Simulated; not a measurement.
# AgO (F-43m): notebook

Aim: see how the results for AgO move with the level of theory and the settings. Levels: PBE+D3(BJ), r2SCAN0, revPBE. Tasks: atomic charges, relaxation of the atoms.

All numbers are computed with an electronic-structure code; they aren't measurements. Logs are shortened: lines on timing, memory, paths and dates and some standing lists are left out, and cuts for length are marked.

**1. The crystal as given**

Symmetry: F-43m, No. 216, cubic system. Conventional cell: a = 4.816 Å, b = 4.816 Å, c = 4.816 Å, α = 90.00°, β = 90.00°, γ = 90.00°. Ag (site symmetry -43m) has 4 O at 2.09 Å as nearest neighbours. O (site symmetry -43m) is surrounded by 4 Ag at 2.09 Å.

**2. Atomic charges, PBE+D3(BJ), non-collinear spin, ferromagnetic start (cell strained at random at fixed volume)**

Input file run.py:

```python
import json

import ase.io
import numpy as np

import dft as az

atoms = ase.io.read("AgO.cif")
atoms.info.pop("occupancy", None)
atoms.set_initial_magnetic_moments([[0.5, 0.0, 0.0], [0.0, 0.0, 0.0]])

calculation = (
    az.Crystal.from_ase(atoms)
    .calculation()
    .kpoints(7, 7, 7)
    .functional("pbe", dispersion="d3bj")
    .pseudopotentials(kind="paw")
    .spin("noncollinear", soc=False)
    .occupations(method="gaussian", width=0.01)
    .density()
    .potential()
    .output_files(volumetric_format="npy")
    .populations()
    .electron_localization_function()
    .bader_charges()
    .forces()
    .stress()
    .band_table(publish=True)
)
outcome = calculation.run(threads=2, events_out="events.jsonl")

report = outcome.report
for line in open("events.jsonl"):
    event = json.loads(line)
    if event["event"] == "scf_iter":
        d = event["data"]
        print(f"SCF {d['iter']:3d}  HF = {d['harris_foulkes_ev']:.6f} eV  dr2 = {d['dr2_ev']:.2e} eV")
    elif event["event"] in ("relax_step", "md_step"):
        d = event["data"]
        print(f"{event['event']} {d['step']:3d}  E = {d['lagrangian_ev']:.6f} eV")
np.set_printoptions(precision=5, suppress=True, linewidth=110)
print("converged:", report["converged"], "after", report["n_iterations"], "iterations")
print(f"free energy {report['free_energy_ev']:.6f} eV, Fermi level {report['fermi_energy_ev']:.4f} eV")
for key in ("band_edges_ev", "magnetization_mub", "site_moments_mub", "site_moments_nc_mub", "forces_ev_ang",
                "stress_gpa", "kpoints_frac", "eigenvalues_ev"):
    if report.get(key) is not None:
        print(key, np.array(report[key]), sep="\n")
```

Input file AgO.cif:

```cif
data_AgO
_cell_length_a 3.39031904
_cell_length_b 3.36743588
_cell_length_c 3.33074842
_cell_angle_alpha 61.50172293
_cell_angle_beta 61.86904094
_cell_angle_gamma 61.79404226
_space_group_name_H-M_alt 'P1'
_space_group_name_Hall 'P 1'
_space_group_IT_number 1
loop_
_space_group_symop_operation_xyz
'x,y,z'
loop_
_atom_site_label
_atom_site_type_symbol
_atom_site_symmetry_multiplicity
_atom_site_Wyckoff_symbol
_atom_site_fract_x
_atom_site_fract_y
_atom_site_fract_z
_atom_site_occupancy
Ag1 Ag 1 a 0.0000000000 0.0000000000 0.0000000000 1
O1 O 1 a 0.7500000000 0.7500000000 0.7500000000 1
```

Potentials or basis: built-in PAW.

On the command line:

```console
> python run.py
```

Output:

```text
DeckWarning: basis.ecutwfc = 420 eV, auto-derived from the records' recommended cutoffs: set by Ag (normal level)
PlacementWarning: RAYON_NUM_THREADS=2 ignored (pool sized by the plan → 2); use plan(threads=…)
RunWarning: the starting moments were not kept: the SCF closed with an absolute magnetisation of 4.6e-5 μB, where they sum to 0.5 μB in size (1 site). That is at most 0.1 of that sum. Measured as dr2_m measures the in/out step, that magnetisation stands 1.6e-9 eV from none, at or under the dr2_threshold of 1.0e-7 eV: it is no larger than a step whose dr2_m would equal this threshold. The system may hold no moment; this SCF shows [...]
SCF   1  HF = -8155.421567 eV  dr2 = 4.20e-01 eV
SCF   2  HF = -8155.373965 eV  dr2 = 6.35e-02 eV
SCF   3  HF = -8155.396157 eV  dr2 = 1.98e-02 eV
SCF   4  HF = -8155.414423 eV  dr2 = 2.27e-03 eV
SCF   5  HF = -8155.416905 eV  dr2 = 7.01e-04 eV
SCF   6  HF = -8155.419379 eV  dr2 = 3.70e-04 eV
SCF   7  HF = -8155.420832 eV  dr2 = 3.50e-05 eV
SCF   8  HF = -8155.421468 eV  dr2 = 2.24e-05 eV
SCF   9  HF = -8155.421924 eV  dr2 = 2.31e-05 eV
SCF  10  HF = -8155.422951 eV  dr2 = 8.15e-06 eV
SCF  11  HF = -8155.423101 eV  dr2 = 1.48e-05 eV
SCF  12  HF = -8155.422994 eV  dr2 = 3.37e-06 eV
SCF  13  HF = -8155.423002 eV  dr2 = 2.86e-06 eV
SCF  14  HF = -8155.423002 eV  dr2 = 3.28e-07 eV
SCF  15  HF = -8155.423002 eV  dr2 = 3.64e-08 eV
SCF  16  HF = -8155.423003 eV  dr2 = 2.44e-08 eV
SCF  17  HF = -8155.423003 eV  dr2 = 9.66e-09 eV
SCF  18  HF = -8155.423003 eV  dr2 = 2.41e-09 eV
SCF  19  HF = -8155.423003 eV  dr2 = 2.03e-10 eV
SCF  20  HF = -8155.423003 eV  dr2 = 3.66e-11 eV
SCF   1  HF = -8155.423003 eV  dr2 = 1.39e-10 eV
SCF   2  HF = -8155.423003 eV  dr2 = 1.94e-10 eV
converged: True after 2 iterations
free energy -8155.423003 eV, Fermi level 11.3208 eV
magnetization_mub
4.330142809809637e-05
site_moments_nc_mub
[[-0.00002  0.       0.     ]
 [-0.00002  0.       0.     ]]
forces_ev_ang
[[ 0.5215   0.21494  0.00278]
 [-0.5215  -0.21494 -0.00278]]
stress_gpa
[[15.91548  3.45225  2.29024]
 [ 3.45225 13.61726  1.02803]
 [ 2.29024  1.02803 15.00919]]
kpoints_frac
[[ 0.       0.       0.     ]
 [ 0.       0.       0.14286]
 [ 0.       0.       0.28571]
 [ 0.       0.       0.42857]
 [ 0.       0.14286  0.     ]
 [ 0.       0.14286  0.14286]
 [ 0.       0.14286  0.28571]
 [ 0.       0.14286  0.42857]
 [ 0.       0.14286 -0.42857]
 [ 0.       0.14286 -0.28571]
 [ 0.       0.14286 -0.14286]
 [ 0.       0.28571  0.     ]
 [ 0.       0.28571  0.14286]
 [ 0.       0.28571  0.28571]
 [ 0.       0.28571  0.42857]
 [ 0.       0.28571 -0.42857]
 [ 0.       0.28571 -0.28571]
 [ 0.       0.28571 -0.14286]
 [ 0.       0.42857  0.     ]
 [ 0.       0.42857  0.14286]
 [ 0.       0.42857  0.28571]
 [ 0.       0.42857  0.42857]
 [ 0.       0.42857 -0.42857]
 [ 0.       0.42857 -0.28571]
 [ 0.       0.42857 -0.14286]
 [ 0.14286  0.       0.     ]
 [ 0.14286  0.       0.14286]
 [ 0.14286  0.       0.28571]
 [ 0.14286  0.       0.42857]
 [ 0.14286  0.      -0.42857]
 [ 0.14286  0.      -0.28571]
 [ 0.14286  0.      -0.14286]
 [ 0.14286  0.14286  0.     ]
 [ 0.14286  0.14286  0.14286]
 [ 0.14286  0.14286  0.28571]
 [ 0.14286  0.14286  0.42857]
 [ 0.14286  0.14286 -0.42857]
 [ 0.14286  0.14286 -0.28571]
 [ 0.14286  0.14286 -0.14286]
 [ 0.14286  0.28571  0.     ]
 [ 0.14286  0.28571  0.14286]
 [ 0.14286  0.28571  0.28571]
 [ 0.14286  0.28571  0.42857]
 [ 0.14286  0.28571 -0.42857]
 [ 0.14286  0.28571 -0.28571]
 [ 0.14286  0.28571 -0.14286]
 [ 0.14286  0.42857  0.     ]
 [ 0.14286  0.42857  0.14286]
 [ 0.14286  0.42857  0.28571]
 [ 0.14286  0.42857  0.42857]
 [ 0.14286  0.42857 -0.42857]
 [ 0.14286  0.42857 -0.28571]
 [ 0.14286  0.42857 -0.14286]
 [ 0.14286 -0.42857  0.     ]
 [ 0.14286 -0.42857  0.14286]
 [ 0.14286 -0.42857  0.28571]
 [ 0.14286 -0.42857  0.42857]
 [ 0.14286 -0.42857 -0.42857]
 [ 0.14286 -0.42857 -0.28571]
 [ 0.14286 -0.42857 -0.14286]
 [ 0.14286 -0.28571  0.     ]
 [ 0.14286 -0.28571  0.14286]
 [ 0.14286 -0.28571  0.28571]
 [ 0.14286 -0.28571  0.42857]
 [ 0.14286 -0.28571 -0.42857]
 [ 0.14286 -0.28571 -0.28571]
 [ 0.14286 -0.28571 -0.14286]
 [ 0.14286 -0.14286  0.     ]
 [ 0.14286 -0.14286  0.14286]
 [ 0.14286 -0.14286  0.28571]
 [ 0.14286 -0.14286  0.42857]
 [ 0.14286 -0.14286 -0.42857]
 [ 0.14286 -0.14286 -0.28571]
 [ 0.14286 -0.14286 -0.14286]
 [ 0.28571  0.       0.     ]
 [ 0.28571  0.       0.14286]
 [ 0.28571  0.       0.28571]
 [ 0.28571  0.       0.42857]
 [ 0.28571  0.      -0.42857]
 [ 0.28571  0.      -0.28571]
 [ 0.28571  0.      -0.14286]
 [ 0.28571  0.14286  0.     ]
 [ 0.28571  0.14286  0.14286]
 [ 0.28571  0.14286  0.28571]
 [ 0.28571  0.14286  0.42857]
 [ 0.28571  0.14286 -0.42857]
 [ 0.28571  0.14286 -0.28571]
 [ 0.28571  0.14286 -0.14286]
 [ 0.28571  0.28571  0.     ]
 [ 0.28571  0.28571  0.14286]
 [ 0.28571  0.28571  0.28571]
 [ 0.28571  0.28571  0.42857]
 [ 0.28571  0.28571 -0.42857]
 [ 0.28571  0.28571 -0.28571]
 [ 0.28571  0.28571 -0.14286]
 [ 0.28571  0.42857  0.     ]
 [ 0.28571  0.42857  0.14286]
 [ 0.28571  0.42857  0.28571]
 [ 0.28571  0.42857  0.42857]
 [ 0.28571  0.42857 -0.42857]
 [ 0.28571  0.42857 -0.28571]
 [ 0.28571  0.42857 -0.14286]
 [ 0.28571 -0.42857  0.     ]
 [ 0.28571 -0.42857  0.14286]
 [ 0.28571 -0.42857  0.28571]
 [ 0.28571 -0.42857  0.42857]
 [ 0.28571 -0.42857 -0.42857]
 [ 0.28571 -0.42857 -0.28571]
 [ 0.28571 -0.42857 -0.14286]
 [ 0.28571 -0.28571  0.     ]
 [ 0.28571 -0.28571  0.14286]
 [ 0.28571 -0.28571  0.28571]
 [ 0.28571 -0.28571  0.42857]
 [ 0.28571 -0.28571 -0.42857]
 [ 0.28571 -0.28571 -0.28571]
 [ 0.28571 -0.28571 -0.14286]
 [ 0.28571 -0.14286  0.     ]
 [ 0.28571 -0.14286  0.14286]
 [ 0.28571 -0.14286  0.28571]
 [ 0.28571 -0.14286  0.42857]
 [ 0.28571 -0.14286 -0.42857]
 [ 0.28571 -0.14286 -0.28571]
 [ 0.28571 -0.14286 -0.14286]
 [ 0.42857  0.       0.     ]
 [ 0.42857  0.       0.14286]
 [ 0.42857  0.       0.28571]
 [ 0.42857  0.       0.42857]
 [ 0.42857  0.      -0.42857]
 [ 0.42857  0.      -0.28571]
 [ 0.42857  0.      -0.14286]
 [ 0.42857  0.14286  0.     ]
 [ 0.42857  0.14286  0.14286]
 [ 0.42857  0.14286  0.28571]
 [ 0.42857  0.14286  0.42857]
 [ 0.42857  0.14286 -0.42857]
 [ 0.42857  0.14286 -0.28571]
 [ 0.42857  0.14286 -0.14286]
 [ 0.42857  0.28571  0.     ]
 [ 0.42857  0.28571  0.14286]
 [ 0.42857  0.28571  0.28571]
 [ 0.42857  0.28571  0.42857]
 [ 0.42857  0.28571 -0.42857]
 [ 0.42857  0.28571 -0.28571]
 [ 0.42857  0.28571 -0.14286]
 [ 0.42857  0.42857  0.     ]
 [ 0.42857  0.42857  0.14286]
 [ 0.42857  0.42857  0.28571]
 [ 0.42857  0.42857  0.42857]
 [ 0.42857  0.42857 -0.42857]
 [ 0.42857  0.42857 -0.28571]
 [ 0.42857  0.42857 -0.14286]
 [ 0.42857 -0.42857  0.     ]
 [ 0.42857 -0.42857  0.14286]
 [ 0.42857 -0.42857  0.28571]
 [ 0.42857 -0.42857  0.42857]
 [ 0.42857 -0.42857 -0.42857]
 [ 0.42857 -0.42857 -0.28571]
 [ 0.42857 -0.42857 -0.14286]
 [ 0.42857 -0.28571  0.     ]
 [ 0.42857 -0.28571  0.14286]
 [ 0.42857 -0.28571  0.28571]
 [ 0.42857 -0.28571  0.42857]
 [ 0.42857 -0.28571 -0.42857]
 [ 0.42857 -0.28571 -0.28571]
 [ 0.42857 -0.28571 -0.14286]
 [ 0.42857 -0.14286  0.     ]
 [ 0.42857 -0.14286  0.14286]
 [ 0.42857 -0.14286  0.28571]
 [ 0.42857 -0.14286  0.42857]
 [ 0.42857 -0.14286 -0.42857]
 [ 0.42857 -0.14286 -0.28571]
 [ 0.42857 -0.14286 -0.14286]]
eigenvalues_ev
[[-79.83778 -79.83776 -43.36239 ...  25.36299  26.23893  26.23893]
 [-79.8375  -79.83749 -43.36457 ...  25.15978  26.12059  26.12059]
 [-79.83689 -79.83687 -43.37004 ...  25.37014  25.94484  25.94484]
 ...
 [-79.83592 -79.8359  -43.38191 ...  21.88062  23.66949  23.66949]
 [-79.83617 -79.83615 -43.3774  ...  22.28021  24.6573   24.65731]
 [-79.83642 -79.8364  -43.37198 ...  23.79191  25.39322  25.39323]]
```

It took 40 s on 2 threads of Arm Neoverse V1, shared host; peak memory 0.74 GiB.

Results:

| Quantity | Value |
| --- | --- |
| Free energy | -8155.4230 eV |
| Pressure | 14.8 GPa |
| Largest force | 0.564 eV/Å |
| Band gap on the k mesh | none (metal or under the smearing width) |
| Net moment | 0.00 μB per cell |
| Absolute moment | 0.00 μB per cell |
| Bader charges | Ag +0.87; O -0.87 e |

Forces in eV/Å, atoms in the order of the input:
```
Ag   0.522  0.215  0.003
O   -0.522 -0.215 -0.003
```

Moments on the atoms (μB; x, y, z):
```
Ag  0.00 0.00 0.00
O   0.00 0.00 0.00
```

Caveat: the pressure holds a Pulay correction of +0.5 GPa for the finite cutoff; pairwise dispersion overbinds metals, which lowers pressure and volume; the starting moments weren't kept.

(Continued in part 2 of 2.)
